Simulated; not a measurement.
# MnS: equation of state with PBE+D3(BJ)

The system is MnS.

```xyz
2
Lattice="0.0000 2.6045 2.6045 2.6045 0.0000 2.6045 2.6045 2.6045 0.0000" Properties=species:S:1:pos:R:3 pbc="T T T"
Mn    0.0000    0.0000    0.0000
S     2.6045    2.6045    2.6045
```

* Program: an electronic-structure code
* Task: equation of state
* Functional: PBE
* Dispersion: D3(BJ)
* Potentials or basis: built-in PAW
* Cutoff: 420 eV
* Density cutoff: 1680 eV
* k mesh: 9 × 9 × 9
* Occupations: fermi-dirac, width 0.05 eV
* Spin: collinear spin, ferromagnetic start
* Starting moments: [4.0, 0.0] μB

```yaml
Equilibrium_volume: "15.40 Å³/atom (rough: see the caveat)"
Bulk_modulus: 53 GPa (rough)
```

Energy against volume, from the lowest point:
```tsv
volume (Å³/atom)	energy (meV/atom)
16.607	0.00
16.961	9.63
17.314	21.28
17.667	34.98
18.021	50.61
18.374	67.96
18.727	86.93
```

All runs of the series together: 11 s on 2 threads of Arm Neoverse V2, with other jobs on the host.

Caveat: the fit is doubtful: noisy points or a state that changes with volume; the minimum lies near or beyond the end of the volumes run.
